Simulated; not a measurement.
# PbO (Litharge) (P4/nmm): notebook

The runs below take PbO (Litharge) through phonons, band structure, with LDA, revPBE, BLYP.

All numbers are computed with an electronic-structure code; they aren't measurements. Logs are shortened: lines on timing, memory, paths and dates and some standing lists are left out, and cuts for length are marked.

## (1) The crystal as given

It takes space group P4/nmm (No. 129, tetragonal). The conventional cell has a = 3.990 Å, b = 3.990 Å, c = 5.010 Å, α = 90.00°, β = 90.00°, γ = 90.00°. Pb (site symmetry 4mm) is surrounded by 4 O at 2.33 Å. O (site symmetry -4m2) has 4 Pb at 2.33 Å as nearest neighbours.

## (2) Phonons, LDA

input.yaml reads:

```yaml
crystal:
  lattice:
    - [3.99, 0.0, 0.0]
    - [0.0, 3.99, 0.0]
    - [0.0, 0.0, 5.01]
  atoms:
    - { symbol: Pb, position: [0.5, 0.0, 0.76] }
    - { symbol: Pb, position: [0.0, 0.5, 0.24] }
    - { symbol: O, position: [0.5, 0.5, 0.0] }
    - { symbol: O, position: [0.0, 0.0, 0.0] }
hamiltonian:
  xc: lda
  pseudopotentials: { kind: paw }
kpoints:
  mp_grid: { grid: [5, 5, 5] }
scf:
  occupations: { method: fixed }
phonons:
  method: dfpt
  dielectric: true
  rigid_motions: translations
```

Potentials or basis: built-in PAW.

Launch:

```sh
dft run input.yaml --threads 2 --pin off --max-ram 5632MiB --backend cpu --events-out ev --progress --plain --runs-dir out
```

The program printed:

```text
Warning: RAYON_NUM_THREADS=2 ignored (pool sized by the plan → 2); use --threads N
Engine: dft, x86_64-unknown-linux-gnu
Pseudopotentials: kind: paw
Pseudopotential: Pb, paw, valence charge 14, recommended cutoff 420 eV (normal), Pb.paw
Pseudopotential: O, paw, valence charge 6, recommended cutoff 420 eV (normal), O.paw
Functional definition: SPW92
  exchange = slater_x
  correlation = pw_c
Crystal: 4 atoms, lattice volume = 79.760 Å³
Basis set: ecut = 420 eV, 1569 PW (Γ), exchange–correlation on 60×60×72 points (8 copies of the dense FFT grid, shifted against one another)
Bands: 24, of which v1, the nominal top of the filled ones, is band 20 counted from 1 (19 counted from 0)
Symmetry: 16 space group operations
k-points: 39 of 125 (irreducible under 2 space group operations, time reversal used)
Non-local potential: Pb, projectors of the file, l = 0: 2, l = 1: 2, l = 2: 2, l = 3: 2
Non-local potential: O, projectors of the file, l = 0: 2, l = 1: 2, l = 2: 1
PAW form: soft (Blöchl's): semilocal exchange-correlation on the pseudo side does not see the compensation charge
PAW frozen core: Pb, regenerated for the run's functional, and the local potential with it (the file was generated under x = pbe(κ = 0.804, μ = 0.2195149727645171), c = pbe(β = 0.06672455060314922))
PAW frozen core: O, regenerated for the run's functional, and the local potential with it (the file was generated under x = pbe(κ = 0.804, μ = 0.2195149727645171), c = pbe(β = 0.06672455060314922))
PAW one-centre angular grid: Pb, 590 points (default); XC on 64 Gauss nodes
PAW one-centre angular grid: O, 110 points (default); XC on 64 Gauss nodes
Initial density: superposition of atomic densities (neutral atoms: chi_scale 0, normalization atom), corrected by the library's trained network
Initial wavefunctions: pseudopotential atomic-orbital guess
Functional: x = slater, c = lda
SCF iter   1: F=—  HF=-24314.568092 eV  |F-HF|=—  |Δ(HF+E_count)|=         —  Δρ=1.45e-2  dr2=1.72e-1  ethr=1.77e-3  ⟨swp⟩=5.0  Hψ=3573  notcnv=0  defer=72
preconditioner: auto → Resta (q_TF=auto, 2.432 Å⁻¹)  ε∞=4.1  [insulator: Δε(μ)=1.462 eV  Ē_g=15.050 eV  n_scr=18 (ndim 8)  ℏωp=26.3 eV  f_vac=0.036  ε∞_Penn≈4.1]
SCF iter   2: F=—  HF=-24314.540368 eV  |F-HF|=—  |Δ(HF+E_count)|=   2.77e-2  Δρ=7.22e-3  dr2=3.16e-2  ethr=4.30e-4  ⟨swp⟩=2.0  Hψ=1553  notcnv=0  defer=72
SCF iter   3: F=—  HF=-24314.533677 eV  |F-HF|=—  |Δ(HF+E_count)|=   6.69e-3  Δρ=1.82e-3  dr2=1.66e-3  ethr=7.91e-5  ⟨swp⟩=2.0  Hψ=1256  notcnv=0  defer=74
SCF iter   4: F=—  HF=-24314.533080 eV  |F-HF|=—  |Δ(HF+E_count)|=   5.97e-4  Δρ=3.01e-4  dr2=7.47e-5  ethr=4.15e-6  ⟨swp⟩=2.0  Hψ=1718  notcnv=0  defer=76
SCF iter   5: F=—  HF=-24314.533074 eV  |F-HF|=—  |Δ(HF+E_count)|=   6.38e-6  Δρ=6.52e-5  dr2=5.56e-6  ethr=1.87e-7  ⟨swp⟩=2.0  Hψ=1237  notcnv=0  defer=69
SCF iter   6: F=—  HF=-24314.533070 eV  |F-HF|=—  |Δ(HF+E_count)|=   4.31e-6  Δρ=2.39e-5  dr2=8.19e-7  ethr=1.39e-8  ⟨swp⟩=1.9  Hψ=1047  notcnv=0  defer=56
SCF iter   7: F=—  HF=-24314.533072 eV  |F-HF|=—  |Δ(HF+E_count)|=   2.59e-6  Δρ=3.62e-6  dr2=9.00e-9  ethr=2.05e-9  ⟨swp⟩=2.1  Hψ=1192  notcnv=0  defer=46
SCF iter   8: F=—  HF=-24314.533072 eV  |F-HF|=—  |Δ(HF+E_count)|=   3.54e-9  Δρ=7.69e-7  dr2=6.51e-10  ethr=2.25e-11  ⟨swp⟩=2.3  Hψ=1687  notcnv=0  defer=46
SCF iter   9: F=-24314.533072 eV  HF=-24314.533072 eV  |F-HF|=1.46e-11  |Δ(HF+E_count)|=  2.18e-11  Δρ=2.15e-7  dr2=4.38e-11  ethr=1.00e-12  ⟨swp⟩=9.8  Hψ=6406  notcnv=0
SCF 1 converged in 9 iterations: F = -24314.533072 eV  dr2 = 4.38e-11
NSCF: frozen V_eff on 7 k-points
DFPT response loops at Γ: preconditioner auto → Resta (q_TF=auto, 2.432 Å⁻¹)  ε∞=6.1 (no band partly filled); β = 1.00, the filter's whole step (`scf.mixing.beta` (0.50) is not read by the response loops at its default; to damp them type it under 1.00, their step now; it binds the ground state too); Broyden in place of MSR1
── the response to a field inside a basis, on 6×6×6 k-points: an SCF that follows is theirs, and a resumed run solves both again ──
Bands: 21, of which v1, the nominal top of the filled ones, is band 20 counted from 1 (19 counted from 0)
k-points: 18 of 216
[... 2 lines left out ...]
Eigensolver: Dense (18 Hₖ)
[... 5 lines left out ...]
SCF 1 converged in 4 iterations: F = -24314.526348 eV  dr2 = 7.35e-9
DFPT response loops at Γ: preconditioner auto → Resta (q_TF=auto, 2.432 Å⁻¹)  ε∞=6.2 (no band partly filled); β = 1.00, the filter's whole step (`scf.mixing.beta` (0.50) is not read by the response loops at its default; to damp them type it under 1.00, their step now; it binds the ground state too); Broyden in place of MSR1
WARN: field response: ε∞ stands inside a basis, on 6×6×6 points; the force constants stand on the 5×5×5 k-mesh, whose period is 11.59 times the interband length at k = (0.0000, 0.2000, 0.4000), direct gap 3.147 eV, under 14: take them and everything formed from them as unconverged, and compare with a denser kpoints.mp_grid
SCF converged after 9 iterations
Free energy (F): -24314.533072 eV
Harris-Foulkes:  -24314.533072 eV  (|F-HF|=1.46e-11)
Internal energy: -24314.533072 eV  (E = F + TS)
E sigma→0 (E₀):  -24314.533072 eV
Fermi energy:    8.025069 eV
--- Per-component energies (eV) ---
  E_band       = -117.996884
  E_kinetic    = 925.176069
  E_local      = -3100.947590  (includes V_loc(G=0)·N_el)
  E_nonlocal   = 809.942186
  E_hartree    = 1224.196391
  E_xc         = -582.028874
  E_vxc        = -452.028098  (∫ρ·V_xc dr)
  E_paw        = -20500.544606  (= ΣΔE_a)
  E_vpaw       = -748.537083  (= ΣTr[D̂ρ^β])
  E_aug_tail   = 0.004904  (compensation charges beyond the density's cutoff)
  E_ewald      = -3090.369968
  E_core_change = 0.038416  (= ΣΔE_core)
  E_smearing   = -0.000000  (= −TS)
  E_closure    = -0.000000  (closes the sum)
  Σ components = -24314.533072   (vs F -24314.533072, Δ=0.00e0)
--- Band table (eV; the first three rows and the last of 39) ---
  k-point 0: bands = ["-9.9503", "-9.4606", "-7.8324", "-7.8324", "-7.7662", "-7.7583", "-7.6751", "-7.6036", "-7.6036", "-7.5985", "-7.5749", "-6.1456", "0.8464", "1.3107", "3.8605", "3.8605", "6.4146", "6.4861", "6.4861", "8.0251", "10.3979", "13.5056", "13.5449", "13.5449"]
  k-point 1: bands = ["-9.9405", "-9.4540", "-7.8164", "-7.8164", "-7.7709", "-7.7500", "-7.6666", "-7.6230", "-7.6230", "-7.6046", "-7.5835", "-6.1407", "0.0111", "2.3876", "3.9178", "3.9178", "6.3995", "6.4771", "6.4771", "7.8231", "10.1145", "12.7023", "12.7023", "13.1854"]
  k-point 2: bands = ["-9.9245", "-9.4431", "-7.7914", "-7.7801", "-7.7801", "-7.7184", "-7.6645", "-7.6645", "-7.6464", "-7.6193", "-7.6037", "-6.1328", "-0.5629", "3.4801", "4.0155", "4.0155", "6.3765", "6.4593", "6.4593", "7.2624", "9.9391", "12.0009", "12.0009", "12.3616"]
  k-point 38: bands = ["-9.6363", "-9.5957", "-7.7311", "-7.7234", "-7.6866", "-7.6564", "-7.6272", "-7.6070", "-7.6037", "-7.5958", "-6.8664", "-6.6737", "-0.0861", "0.1388", "4.1655", "4.6408", "6.0450", "6.4720", "6.6358", "7.0608", "10.0763", "10.0857", "13.0124", "13.5361"]
--- Phonons (Γ-DFPT): 4 representative perturbations + reference, on 39 of 125 k-points (Σ response iterations 13) ---
  k mesh reduced under 2 symmetry operations, with k and −k counted as one. Each operation leaves every solved perturbation unchanged. A smaller set is not considered because the run solves the response to a homogeneous field
  ASR residual: 1.594e-4 → 0.000e0 eV/Å²; symmetrization residual: 1.820e-5 eV/Å²
  ASR residual per site (eV/Å²): 4.79e-5 4.79e-5 1.59e-4 1.59e-4
  Γ frequencies (cm⁻¹): 0.00 0.00 0.00 80.00 80.00 143.43 234.46 234.46 329.79 378.36 394.00 394.00
  ε∞ (high-frequency dielectric tensor):
        6.937307     0.000000     0.000000
        0.000000     6.937307     0.000000
        0.000000     0.000000     6.327023
  ε⁰ (static dielectric tensor: ions relaxed, cell fixed):
       21.813502     0.000000    -0.000000
        0.000000    21.813502    -0.000000
       -0.000000    -0.000000     9.395764
  ε⁰ − ε∞ (ionic part):
       14.876195     0.000000    -0.000000
        0.000000    14.876195    -0.000000
       -0.000000    -0.000000     3.068741
  softest optical mode at Γ: 80.00 cm⁻¹; the repairs (sum rule, projections) moved no ω² at Γ by more than (2.53 cm⁻¹)²
  Born effective charges Z* (e; rows j = field, columns β = displacement):
    site 0:
         3.13748    0.00000    0.00000
        -0.00000    3.13748    0.00000
         0.00000    0.00000    2.29956
    site 1:
         3.13748    0.00000   -0.00000
        -0.00000    3.13748   -0.00000
        -0.00000    0.00000    2.29956
    site 2:
        -3.13748    0.00000    0.00000
         0.00000   -3.13748    0.00000
        -0.00000    0.00000   -2.29956
    site 3:
        -3.13748    0.00000   -0.00000
         0.00000   -3.13748    0.00000
         0.00000   -0.00000   -2.29956
  Z* charge neutrality: 4.497e-3 e pre-enforcement
  solved inside a basis spanned on kpoints, on 6×6×6 k-points, its susceptibility summed on 12×12×10: ε∞ is read to err by 2.1e-2, Z* by 1.9e-2 e (field_mesh: kpoints solves on kpoints); Z* is corrected for what the basis lacks
  optical modes at Γ without the LO–TO term, one row a degenerate level:
      ω (cm⁻¹)  modes    IR ((D/Å)²/amu)
         80.00      2             0.0000
        143.43      1             0.0000
        234.46      2            61.1635
        329.79      1             0.0000
        378.36      1            16.4282
        394.00      2             0.0000
  optical modes at Γ + LO–TO along q̂ = [1.0000, 0.0000, 0.0000]:
      ω (cm⁻¹)  modes    IR ((D/Å)²/amu)
         80.00      2             0.0000
        143.43      1             0.0000
        234.46      1            30.5818
        329.79      1             0.0000
        378.36      1            16.4282
        394.00      2             0.0000
        415.76      1            30.5818
  optical modes at Γ + LO–TO along q̂ = [0.0000, 1.0000, 0.0000]:
      ω (cm⁻¹)  modes    IR ((D/Å)²/amu)
         80.00      2             0.0000
        143.43      1             0.0000
        234.46      1            30.5818
        329.79      1             0.0000
        378.36      1            16.4282
        394.00      2             0.0000
        415.76      1            30.5818
  optical modes at Γ + LO–TO along q̂ = [0.0000, 0.0000, 1.0000]:
      ω (cm⁻¹)  modes    IR ((D/Å)²/amu)
         80.00      2             0.0000
        143.43      1             0.0000
        234.46      2            61.1635
        329.79      1             0.0000
        394.00      2             0.0000
        461.07      1            16.4282
```

Run time: 2 min. Hardware: 2 threads of Intel Xeon at 2.50GHz (Skylake/Cascade Lake), shared host; peak memory 0.68 GiB.

What came out:

```yaml
Free_energy: -24314.5331 eV
Band_gap_on_the_k_mesh: 1.59 eV, indirect (least direct gap 2.29 eV)
Electronic_dielectric_tensor_diagonal: 6.94, 6.94, 6.33
Born_charges_mean_of_the_diagonal: Pb +2.86; O -2.86 e
Highest_phonon_frequency_at_Γ_LO-TO_splitting_left_out: 394 cm⁻¹
Static_dielectric_tensor_diagonal: 21.81, 21.81, 9.40
```

Levels at points of the mesh, in eV from the valence-band top:
| k point | band 18 | band 19 | band 20 | band 21 | band 22 | band 23 |
| --- | --- | --- | --- | --- | --- | --- |
| (0.00, 0.00, 0.00) | -1.54 | -1.54 | 0.00 | 2.37 | 5.48 | 5.52 |

Phonon frequencies in cm⁻¹ (negative: imaginary):
```
              q point                              frequencies
(0.000, 0.000, 0.000)  0 0 0 80 80 143 234 234 330 378 394 394
```

Electronic dielectric tensor:
```
6.94 0.00 0.00
0.00 6.94 0.00
0.00 0.00 6.33
```

Born effective charge tensors (e):
atom 1, Pb
```
3.14 0.00 0.00
0.00 3.14 0.00
0.00 0.00 2.30
```
atom 2, Pb
```
3.14 0.00 0.00
0.00 3.14 0.00
0.00 0.00 2.30
```
atom 3, O
```
-3.14  0.00  0.00
 0.00 -3.14  0.00
 0.00  0.00 -2.30
```
atom 4, O
```
-3.14  0.00  0.00
 0.00 -3.14  0.00
 0.00  0.00 -2.30
```

Static dielectric tensor, electrons and zone-centre modes:
```
21.81  0.00  0.00
 0.00 21.81  0.00
 0.00  0.00  9.40
```

Caveat: odd divisions of the mesh miss points on the zone boundary, where band edges often lie, so the gap on the mesh can be too wide; spin-orbit coupling is left out, which as a rule narrows the gap of such compounds by several tenths of an eV; the PAW data sets come from PBE, with cores solved anew for the run's functional, which leaves a small shift of forces and pressure. A hybrid or GW would open this gap; LDA tends to underestimate it.

## (3) Band structure, revPBE

input.yaml reads:

```yaml
crystal:
  lattice:
    - [3.99, 0.0, 0.0]
    - [0.0, 3.99, 0.0]
    - [0.0, 0.0, 5.01]
  atoms:
    - { symbol: Pb, position: [0.5, 0.0, 0.76] }
    - { symbol: Pb, position: [0.0, 0.5, 0.24] }
    - { symbol: O, position: [0.5, 0.5, 0.0] }
    - { symbol: O, position: [0.0, 0.0, 0.0] }
hamiltonian:
  xc: revpbe
  pseudopotentials: { kind: paw }
kpoints:
  mp_grid: { grid: [7, 7, 6] }
  band_path:
    path:
      - [[0.0, 0.0, 0.0], [0.0, 0.5, 0.0], [0.5, 0.5, 0.0], [0.0, 0.0, 0.0], [0.0, 0.0, 0.5], [0.0, 0.5, 0.5], [0.5, 0.5, 0.5], [0.0, 0.0, 0.5]]
      - [[0.0, 0.5, 0.0], [0.0, 0.5, 0.5]]
      - [[0.5, 0.5, 0.0], [0.5, 0.5, 0.5]]
    npoints: 14
scf:
  occupations: { method: fermi_dirac, width: 0.05 }
  n_extra_bands: 10
output:
  forces: true
  stress: true
  eigenvalues: true
  fatbands: true
```

Potentials or basis: built-in PAW.

Launch:

```sh
dft run input.yaml --threads 2 --pin off --max-ram 5632MiB --backend cpu --events-out ev --progress --plain --runs-dir out
```

Wall time 19 s (2 threads of Intel Xeon at 2.50GHz (Skylake/Cascade Lake), shared host); peak memory 0.42 GiB.

It converged, with:

```
Free energy             : -24971.3161 eV
Pressure                : 4.9 GPa
Largest force           : 0.109 eV/Å
Band gap on the k mesh  : 1.45 eV, indirect (least direct gap 2.43 eV)
Band gap along the path : 1.19 eV, indirect (least direct gap 2.16 eV)
```

Forces on the atoms (eV/Å):
```
Pb   0.000  0.000 -0.109
Pb   0.000  0.000  0.109
O    0.000  0.000  0.000
O    0.000  0.000  0.000
```

Stress tensor (GPa, compression positive):
```
5.37 0.00 0.00
0.00 5.37 0.00
0.00 0.00 3.90
```

Levels at the corners of the path, in eV from the valence-band top:
| point | band 16 | band 17 | band 18 | band 19 | band 20 | band 21 | band 22 | band 23 | band 24 | band 25 |
| --- | --- | --- | --- | --- | --- | --- | --- | --- | --- | --- |
| Γ | -4.16 | -1.66 | -1.58 | -1.58 | 0.00 | 2.46 | 5.56 | 5.56 | 5.67 | 6.66 |
| X | -3.11 | -2.91 | -2.91 | -1.65 | -1.65 | 3.42 | 3.42 | 6.63 | 6.63 | 6.68 |
| M | -3.33 | -1.68 | -1.68 | -0.97 | -0.97 | 1.19 | 1.19 | 5.33 | 5.33 | 7.89 |
| Γ | -4.16 | -1.66 | -1.58 | -1.58 | 0.00 | 2.46 | 5.56 | 5.56 | 5.67 | 6.66 |
| Z | -3.99 | -1.70 | -1.60 | -1.60 | -0.95 | 2.13 | 3.97 | 3.97 | 4.27 | 8.69 |
| R | -3.58 | -2.87 | -2.87 | -0.99 | -0.99 | 3.12 | 3.12 | 6.26 | 6.26 | 7.41 |
| A | -3.80 | -2.26 | -2.26 | -0.97 | -0.97 | 3.44 | 3.44 | 4.80 | 4.80 | 5.82 |
| Z | -3.99 | -1.70 | -1.60 | -1.60 | -0.95 | 2.13 | 3.97 | 3.97 | 4.27 | 8.69 |
| X | -3.11 | -2.91 | -2.91 | -1.65 | -1.65 | 3.42 | 3.42 | 6.63 | 6.63 | 6.68 |
| R | -3.58 | -2.87 | -2.87 | -0.99 | -0.99 | 3.12 | 3.12 | 6.26 | 6.26 | 7.41 |
| M | -3.33 | -1.68 | -1.68 | -0.97 | -0.97 | 1.19 | 1.19 | 5.33 | 5.33 | 7.89 |
| A | -3.80 | -2.26 | -2.26 | -0.97 | -0.97 | 3.44 | 3.44 | 4.80 | 4.80 | 5.82 |

Caveat: the k mesh misses the band edges, so the gap on the mesh is wider than the one along the path; spin-orbit coupling is left out, which as a rule narrows the gap of such compounds by several tenths of an eV; the PAW data sets come from PBE, with cores solved anew for the run's functional, which leaves a small shift of forces and pressure. revPBE gaps usually lie below the measured ones, often by a third to a half.

## (4) Band structure, BLYP

Changes to input.yaml since step 3:

```diff
@@ -11,3 +11,3 @@
 hamiltonian:
-  xc: revpbe
+  xc: blyp
   pseudopotentials: { kind: paw }
@@ -28,2 +28,6 @@
   eigenvalues: true
-  fatbands: true
+  fatbands: false
+  write_density: true
+  write_potential: true
+  elf: true
+  volumetric_format: npy
```

Launch:

```sh
dft run input.yaml --threads 2 --pin off --max-ram 5632MiB --backend cpu --events-out ev --progress --plain --runs-dir out
```

Wall time 16 s (2 threads of Intel Xeon at 2.50GHz (Skylake/Cascade Lake), shared host); peak memory 0.46 GiB.

Results (log left out):

| Property | Result |
| --- | --- |
| Free energy | -25007.6160 eV |
| Pressure | 6.7 GPa |
| Largest force | 0.247 eV/Å |
| Band gap on the k mesh | 1.53 eV, indirect (least direct gap 2.47 eV) |
| Band gap along the path | 1.27 eV, indirect (least direct gap 2.19 eV) |

Forces in eV/Å, atoms in the order of the input:
```
Pb   0.000  0.000 -0.247
Pb   0.000  0.000  0.247
O    0.000  0.000  0.000
O    0.000  0.000  0.000
```

Stress tensor (GPa, compression positive):
```
7.36 0.00 0.00
0.00 7.36 0.00
0.00 0.00 5.42
```

Levels at the corners of the path, in eV from the valence-band top:
```
point  band 16  band 17  band 18  band 19  band 20  band 21  band 22  band 23  band 24  band 25
    Γ    -4.06    -1.60    -1.52    -1.52     0.00     2.52     5.54     5.54     5.65     6.63
    X    -3.04    -2.82    -2.82    -1.61    -1.61     3.46     3.46     6.58     6.58     6.67
    M    -3.27    -1.69    -1.69    -0.92    -0.92     1.27     1.27     5.41     5.41     7.85
    Γ    -4.06    -1.60    -1.52    -1.52     0.00     2.52     5.54     5.54     5.65     6.63
    Z    -3.89    -1.63    -1.55    -1.55    -0.91     2.16     3.96     3.96     4.33     8.62
    R    -3.50    -2.79    -2.79    -0.97    -0.97     3.17     3.17     6.23     6.23     7.36
    A    -3.73    -2.25    -2.25    -0.92    -0.92     3.51     3.51     4.83     4.83     5.85
    Z    -3.89    -1.63    -1.55    -1.55    -0.91     2.16     3.96     3.96     4.33     8.62
    X    -3.04    -2.82    -2.82    -1.61    -1.61     3.46     3.46     6.58     6.58     6.67
    R    -3.50    -2.79    -2.79    -0.97    -0.97     3.17     3.17     6.23     6.23     7.36
    M    -3.27    -1.69    -1.69    -0.92    -0.92     1.27     1.27     5.41     5.41     7.85
    A    -3.73    -2.25    -2.25    -0.92    -0.92     3.51     3.51     4.83     4.83     5.85
```

Caveat: the k mesh misses the band edges, so the gap on the mesh is wider than the one along the path; the pressure holds a Pulay correction of +0.4 GPa for the finite cutoff; spin-orbit coupling is left out, which as a rule narrows the gap of such compounds by several tenths of an eV; the PAW data sets come from PBE, with cores solved anew for the run's functional, which leaves a small shift of forces and pressure. A hybrid or GW would open this gap; BLYP tends to underestimate it.

## (5) Summary

```csv
task,level,k mesh,smearing,points for each segment of the path,gap on the mesh (eV),pressure (GPa),largest force (eV/Å)
phonons,LDA,5 × 5 × 5,fixed,-,1.59,-,-
band structure,revPBE,7 × 7 × 6,fermi-dirac 0.05 eV,14,1.45,4.9,0.11
band structure,BLYP,7 × 7 × 6,fermi-dirac 0.05 eV,14,1.53,6.7,0.25
```

Alike in all rows: potentials or basis built-in PAW; no spin polarisation; cell as given; cutoff (eV) 420.

On the cell as given the gap runs from 1.19 eV (revPBE) to 1.59 eV (LDA); the meshes differ, which moves gaps too.

Caveats: spin-orbit coupling is left out, which as a rule narrows the gap of such compounds by several tenths of an eV; the PAW data sets come from PBE, with cores solved anew for the run's functional, which leaves a small shift of forces and pressure; the k mesh misses the band edges, so the gap on the mesh is wider than the one along the path (some runs); odd divisions of the mesh miss points on the zone boundary, where band edges often lie, so the gap on the mesh can be too wide (some runs).

Total energies depend on the potentials used, so only differences within one code and one set of settings carry meaning.
